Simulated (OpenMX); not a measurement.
# TiSi2 (Fddd) in OpenMX: band structure with PBE

Aim: the band structure of TiSi2 with PBE.

Everything below comes from runs of OpenMX 3.8.5. Logs are shortened: lines on timing, memory, paths and dates and some standing lists are left out, and cuts for length are marked.

### 1 The crystal as given

The structure is orthorhombic, space group Fddd (No. 70). Conventional cell: a = 4.779 Å, b = 8.235 Å, c = 8.526 Å, α = 90.00°, β = 90.00°, γ = 90.00°. Ti (site symmetry 222) has 10 Si at 2.55 to 2.78 Å as nearest neighbours. Si (site symmetry 2) is surrounded by 5 Si at 2.52 to 2.79 Å and 5 Ti at 2.55 to 2.78 Å.

The cell is a database's computed one.

### 2 Band structure, PBE

File TiSi2.dat:

```
System.CurrrentDirectory             ./
System.Name                          TiSi2
DATA.PATH                            ./DFT_DATA13
level.of.stdout                      1
level.of.fileout                     0
Species.Number                       2
<Definition.of.Atomic.Species
  Ti  Ti7.0-s3p2d2           Ti_PBE13
  Si  Si7.0-s2p2d1           Si_PBE13
Definition.of.Atomic.Species>

Atoms.Number                         6
Atoms.SpeciesAndCoordinates.Unit     FRAC
<Atoms.SpeciesAndCoordinates
    1  Ti    0.7500000000    0.7500000000    0.7500000000   6.000  6.000
    2  Ti    0.5000000000    0.5000000000    0.5000000000   6.000  6.000
    3  Si    0.4125656100    0.0874343900    0.4125656100   2.000  2.000
    4  Si    0.0874343900    0.4125656100    0.0874343900   2.000  2.000
    5  Si    0.1625656100    0.8374343900    0.1625656100   2.000  2.000
    6  Si    0.8374343900    0.1625656100    0.8374343900   2.000  2.000
Atoms.SpeciesAndCoordinates>

Atoms.UnitVectors.Unit               Ang
<Atoms.UnitVectors
     0.0000000000    4.1175163063    4.2628978354
     2.3895119538    0.0000000000    4.2628978354
     2.3895119538    4.1175163063    0.0000000000
Atoms.UnitVectors>

scf.XcType                           GGA-PBE
scf.SpinPolarization                 off
scf.ElectronicTemperature            580.226
scf.energycutoff                     400.0
scf.maxIter                          100
scf.EigenvalueSolver                 band
scf.Kgrid                            7 7 7
scf.Mixing.Type                      rmm-diisk
scf.Init.Mixing.Weight               0.05
scf.Min.Mixing.Weight                0.001
scf.Max.Mixing.Weight                0.3
scf.Mixing.History                   25
scf.Mixing.StartPulay                8
scf.criterion                        1.0e-8
scf.stress.tensor                    on
MD.Type                              nomd
Band.dispersion                      on
Band.Nkpath                          11
<Band.kpath
    6   0.000000  0.000000  0.000000    0.500000  0.000000  0.500000  G Y
    5   0.500000  0.000000  0.500000    1.000000  0.500000  0.500000  Y T
    6   1.000000  0.500000  0.500000    0.500000  0.500000  0.000000  T Z
    5   0.500000  0.500000  0.000000    0.000000  0.000000  0.000000  Z G
    8   0.000000  0.000000  0.000000    0.000000  0.412746  0.412746  G X
    6   0.000000  0.412746  0.412746    0.500000  0.244355  0.744355  X A1
    5   0.500000  0.244355  0.744355    0.500000  0.000000  0.500000  A1 Y
    4   1.000000  0.500000  0.500000    1.000000  0.587254  0.587254  T X1
    6   0.000000  0.412746  0.412746    0.500000  0.755645  0.255645  X A
    5   0.500000  0.755645  0.255645    0.500000  0.500000  0.000000  A Z
    6   0.500000  0.500000  0.500000    0.000000  0.000000  0.000000  L G
Band.kpath>
```

Potentials or basis: OpenMX 2013 PBE set, Ti7.0-s3p2d2, Si7.0-s2p2d1, grid cutoff 400 Ry.

On the command line:

```console
$ openmx TiSi2.dat -nt 1 > TiSi2.std
```

TiSi2.out:

```text
Required cutoff energy (Ryd) for 3D-grids = 400.0000
      Used cutoff energy (Ryd) for 3D-grids = 404.5678, 404.5678, 404.5678
  Num. of grids of a-, b-, and c-axes = 45, 45, 45

  Num.Grid1.    45
  Num.Grid2.    45
  Num.Grid3.    45

  Cell_Volume =    566.077590511173 (Bohr^3)
  GridVol     =      0.006212099759 (Bohr^3)
  Cell vectors (bohr) of the grid cell (gtv)
    gtv_a =  0.000000000000,  0.172910612720,  0.179015751694
    gtv_b =  0.100344951980,  0.000000000000,  0.179015751694
    gtv_c =  0.100344951980,  0.172910612720,  0.000000000000
    |gtv_a| =  0.248886960980
    |gtv_b| =  0.205221219035
    |gtv_c| =  0.199917956620

***********************************************************

***********************************************************
                  SCF history at MD= 1
***********************************************************

   SCF=   1  NormRD=  1.000000000000  Uele= -33.686130620284
   SCF=   2  NormRD=  1.982894784848  Uele= -33.322721665264
   SCF=   3  NormRD=  1.916092770535  Uele= -33.279412833365
   SCF=   4  NormRD=  1.211733777047  Uele= -32.684542870341
   SCF=   5  NormRD=  0.884544926363  Uele= -32.571465461165
   SCF=   6  NormRD=  0.557204290378  Uele= -32.787798568345
   SCF=   7  NormRD=  0.370637214849  Uele= -32.860256534454
   SCF=   8  NormRD=  0.244815875560  Uele= -32.926114114331
   SCF=   9  NormRD=  0.046047877328  Uele= -32.992877469079
   SCF=  10  NormRD=  0.056424802870  Uele= -33.049423744225
   SCF=  11  NormRD=  0.030237893338  Uele= -33.017765098690
   SCF=  12  NormRD=  0.004605155428  Uele= -33.015833460271
   SCF=  13  NormRD=  0.000336443880  Uele= -33.017092221784
   SCF=  14  NormRD=  0.000024466155  Uele= -33.017180762814
   SCF=  15  NormRD=  0.000007268190  Uele= -33.017168300345
   SCF=  16  NormRD=  0.000005152117  Uele= -33.017169130515
   SCF=  17  NormRD=  0.000000574838  Uele= -33.017169495581
   SCF=  18  NormRD=  0.000000270710  Uele= -33.017169673434
   SCF=  19  NormRD=  0.000000043631  Uele= -33.017169735374
   SCF=  20  NormRD=  0.000000009730  Uele= -33.017169742650

***********************************************************
        Total energy (Hartree) at MD = 1
***********************************************************

  Uele.        -33.017169742650

  Ukin.         54.624306448108
  UH0.       -1792.013827807156
  UH1.           0.109169147791
  Una.         -75.869790318428
  Unl.          13.991591084984
  Uxc0.        -11.575941487858
  Uxc1.        -11.575941487858
  Ucore.      1687.150503588771
  Uhub.          0.000000000000
  Ucs.           0.000000000000
  Uzs.           0.000000000000
  Uzo.           0.000000000000
  Uef.           0.000000000000
  UvdW           0.000000000000
  Utot.       -135.159930831647

  Note:

  Utot = Ukin+UH0+UH1+Una+Unl+Uxc0+Uxc1+Ucore+Uhub+Ucs+Uzs+Uzo+Uef+UvdW

  Uene:   band energy
  Ukin:   kinetic energy
  UH0:    electric part of screened Coulomb energy
  UH1:    difference electron-electron Coulomb energy
  Una:    neutral atom potential energy
  Unl:    non-local potential energy
  Uxc0:   exchange-correlation energy for alpha spin
  Uxc1:   exchange-correlation energy for beta spin
  Ucore:  core-core Coulomb energy
  Uhub:   LDA+U energy
  Ucs:    constraint energy for spin orientation
  Uzs:    Zeeman term for spin magnetic moment
  Uzo:    Zeeman term for orbital magnetic moment
  Uef:    electric energy by electric field
  UvdW:   semi-empirical vdW energy

  (see also PRB 72, 045121(2005) for the energy contributions)

  Chemical potential (Hartree)      -0.163974817914

***********************************************************
           Eigenvalues (Hartree) of SCF KS-eq.
***********************************************************

   Chemical Potential (Hatree) =  -0.16397481791377
   Number of States            =  39.99999999999997
   Eigenvalues
              Up-spin           Down-spin

   kloop=0
   k1=  -0.42857 k2=  -0.42857 k3=  -0.42857

    1   -2.23098615724016  -2.23098615724016
    2   -2.23052017707255  -2.23052017707255
    3   -1.36453132783714  -1.36453132783714
    4   -1.36318908500115  -1.36318908500115
    5   -1.36215799131236  -1.36215799131236
    6   -1.35985249838452  -1.35985249838452
[... 19 lines left out ...]
   26   -0.06282205914025  -0.06282205914025
   27   -0.02827510243968  -0.02827510243968
   [... 63 higher levels ...]

   kloop=1
   k1=  -0.42857 k2=  -0.42857 k3=  -0.28571

    1   -2.23095998017599  -2.23095998017599
    2   -2.23051839551450  -2.23051839551450
    3   -1.36435780335849  -1.36435780335849
    4   -1.36299303809914  -1.36299303809914
    5   -1.36232846561487  -1.36232846561487
    6   -1.36013909209952  -1.36013909209952
[... 19 lines left out ...]
   26   -0.05782947877243  -0.05782947877243
   27   -0.01339379248142  -0.01339379248142
   [... 63 higher levels ...]

   [... 169 further k-points ...]

   kloop=171
   k1=   0.00000 k2=  -0.00000 k3=   0.00000

    1   -2.23115197852955  -2.23115197852955
    2   -2.23034291340603  -2.23034291340603
    3   -1.36421218806906  -1.36421218806906
    4   -1.36407902115397  -1.36407902115397
    5   -1.36061807152031  -1.36061807152031
    6   -1.36014044775988  -1.36014044775988
[... 19 lines left out ...]
   26   -0.03393256657763  -0.03393256657763
   27   -0.02635782366751  -0.02635782366751
   [... 63 higher levels ...]

***********************************************************
                   Mulliken populations
***********************************************************

  Total spin moment (muB)   0.000000000

                    Up spin      Down spin     Sum           Diff
      1   Ti      6.452262078  6.452262078  12.904524156   0.000000000
      2   Ti      6.452146842  6.452146842  12.904293684   0.000000000
      3   Si      1.773939327  1.773939327   3.547878654   0.000000000
      4   Si      1.773802560  1.773802560   3.547605120   0.000000000
      5   Si      1.773855788  1.773855788   3.547711575   0.000000000
      6   Si      1.773993406  1.773993406   3.547986812   0.000000000

 Sum of MulP: up   =    20.00000 down          =    20.00000
              total=    40.00000 ideal(neutral)=    40.00000

  Decomposed Mulliken populations

    1   Ti          Up spin      Down spin     Sum           Diff
            multiple
  s           0    1.003010501  1.003010501   2.006021003   0.000000000
   sum over m      1.003010501  1.003010501   2.006021003   0.000000000
  s           1    0.293591772  0.293591772   0.587183544   0.000000000
   sum over m      0.293591772  0.293591772   0.587183544   0.000000000
  s           2    0.006399484  0.006399484   0.012798969   0.000000000
   sum over m      0.006399484  0.006399484   0.012798969   0.000000000
   sum over m+mul  1.303001758  1.303001758   2.606003516   0.000000000
  px          0    0.986527429  0.986527429   1.973054857   0.000000000
  py          0    0.986948369  0.986948369   1.973896738   0.000000000
  pz          0    0.985479752  0.985479752   1.970959504   0.000000000
   sum over m      2.958955550  2.958955550   5.917911100   0.000000000
  px          1    0.199877890  0.199877890   0.399755781   0.000000000
  py          1    0.190046122  0.190046122   0.380092245   0.000000000
  pz          1    0.172953234  0.172953234   0.345906468   0.000000000
   sum over m      0.562877246  0.562877246   1.125754493   0.000000000
   sum over m+mul  3.521832797  3.521832797   7.043665593   0.000000000
  d3z^2-r^2   0    0.310775109  0.310775109   0.621550217   0.000000000
  dx^2-y^2    0    0.299263933  0.299263933   0.598527866   0.000000000
  dxy         0    0.321070010  0.321070010   0.642140019   0.000000000
  dxz         0    0.366744853  0.366744853   0.733489705   0.000000000
  dyz         0    0.321051705  0.321051705   0.642103410   0.000000000
   sum over m      1.618905609  1.618905609   3.237811218   0.000000000
  d3z^2-r^2   1    0.002808076  0.002808076   0.005616153   0.000000000
  dx^2-y^2    1    0.004220435  0.004220435   0.008440869   0.000000000
  dxy         1    0.003195719  0.003195719   0.006391438   0.000000000
  dxz         1    0.002111667  0.002111667   0.004223335   0.000000000
  dyz         1   -0.003813983 -0.003813983  -0.007627966   0.000000000
   sum over m      0.008521914  0.008521914   0.017043828   0.000000000
   sum over m+mul  1.627427523  1.627427523   3.254855047   0.000000000
[... 105 lines left out ...]
    6   Si          Up spin      Down spin     Sum           Diff
            multiple
  s           0    0.548605760  0.548605760   1.097211520   0.000000000
   sum over m      0.548605760  0.548605760   1.097211520   0.000000000
  s           1   -0.004603583 -0.004603583  -0.009207165   0.000000000
   sum over m     -0.004603583 -0.004603583  -0.009207165   0.000000000
   sum over m+mul  0.544002178  0.544002178   1.088004355   0.000000000
  px          0    0.351060565  0.351060565   0.702121130   0.000000000
  py          0    0.358094354  0.358094354   0.716188707   0.000000000
  pz          0    0.340091924  0.340091924   0.680183847   0.000000000
   sum over m      1.049246842  1.049246842   2.098493685   0.000000000
  px          1   -0.003396246 -0.003396246  -0.006792492   0.000000000
  py          1   -0.001559297 -0.001559297  -0.003118594   0.000000000
  pz          1    0.003164265  0.003164265   0.006328530   0.000000000
   sum over m     -0.001791278 -0.001791278  -0.003582556   0.000000000
   sum over m+mul  1.047455564  1.047455564   2.094911129   0.000000000
  d3z^2-r^2   0    0.039718641  0.039718641   0.079437283   0.000000000
  dx^2-y^2    0    0.035918132  0.035918132   0.071836265   0.000000000
  dxy         0    0.038219705  0.038219705   0.076439409   0.000000000
  dxz         0    0.036357603  0.036357603   0.072715207   0.000000000
  dyz         0    0.032321582  0.032321582   0.064643165   0.000000000
   sum over m      0.182535664  0.182535664   0.365071328   0.000000000
   sum over m+mul  0.182535664  0.182535664   0.365071328   0.000000000

***********************************************************
       xyz-coordinates (Ang) and forces (Hartree/Bohr)
***********************************************************

<coordinates.forces
  6
    1    Ti     3.58427   6.17627   6.39435  -0.000032003407 -0.000394056338 -0.000052424016
    2    Ti     2.38951   4.11752   4.26290   0.000024902689  0.000383420553  0.000039281778
    3    Si     1.19476   3.39749   2.13145   0.000137004665 -0.000453361579  0.000107774151
    4    Si     1.19476   0.72003   2.13145  -0.000291938383  0.000275622596  0.000162049197
    5    Si     2.38951   1.33873   4.26290   0.000292217334 -0.000296811805 -0.000161893789
    6    Si     2.38951   6.89630   4.26290  -0.000137126989  0.000474602453 -0.000107588993
coordinates.forces>

***********************************************************
       Fractional coordinates of the final structure
***********************************************************

     1     Ti     0.75000000000000   0.75000000000000   0.75000000000000
     2     Ti     0.50000000000000   0.50000000000000   0.50000000000000
     3     Si     0.41256561000000   0.08743439000000   0.41256561000000
     4     Si     0.08743439000000   0.41256561000000   0.08743439000000
     5     Si     0.16256561000000   0.83743439000000   0.16256561000000
     6     Si     0.83743439000000   0.16256561000000   0.83743439000000
```

It took 4.4 min on 1 thread of Arm Neoverse V1, shared host; peak memory 1.1 GiB.

Results:

```yaml
Free_energy: -3677.9088 eV
Pressure: 3.0 GPa
Largest_force: 0.026 eV/Å
Band_gap_along_the_path: none (metal or under the smearing width)
```

Forces on the atoms (eV/Å):
```
Ti  -0.002 -0.020 -0.003
Ti   0.001  0.020  0.002
Si   0.007 -0.023  0.006
Si  -0.015  0.014  0.008
Si   0.015 -0.015 -0.008
Si  -0.007  0.024 -0.006
```

Levels at the corners of the path, in eV from the Fermi level:
```tsv
point	band 16	band 17	band 18	band 19	band 20	band 21	band 22	band 23	band 24	band 25
Γ	-2.53	-2.29	-2.10	-1.80	-1.38	-0.94	2.08	3.14	3.46	3.51
Y	-2.39	-2.37	-2.36	-0.88	-0.87	1.28	1.30	3.34	3.34	3.39
T	-1.25	-1.12	-1.12	-0.66	-0.66	0.85	0.86	2.34	2.35	3.20
Z	-2.97	-1.58	-1.58	-0.98	-0.97	0.76	0.78	3.26	3.26	3.44
Γ	-2.53	-2.29	-2.10	-1.80	-1.38	-0.94	2.08	3.14	3.46	3.51
X	-2.06	-1.35	-0.41	0.06	0.12	0.74	0.95	1.86	2.54	3.05
A1	-2.33	-1.70	-1.69	-1.41	-1.40	1.41	1.41	2.23	2.23	2.82
Y|T	-2.39	-2.37	-2.36	-0.88	-0.87	1.28	1.30	3.34	3.34	3.39
X1|X	-2.06	-1.35	-0.41	0.06	0.12	0.74	0.95	1.86	2.54	3.05
A	-2.33	-1.70	-1.69	-1.41	-1.40	1.41	1.41	2.23	2.23	2.82
Z|L	-2.97	-1.58	-1.58	-0.98	-0.97	0.76	0.78	3.26	3.26	3.44
Γ	-2.53	-2.29	-2.10	-1.80	-1.38	-0.94	2.08	3.14	3.46	3.51
```

Caveat: the basis of atomic orbitals isn't converged, which shifts pressures, moduli and gaps.
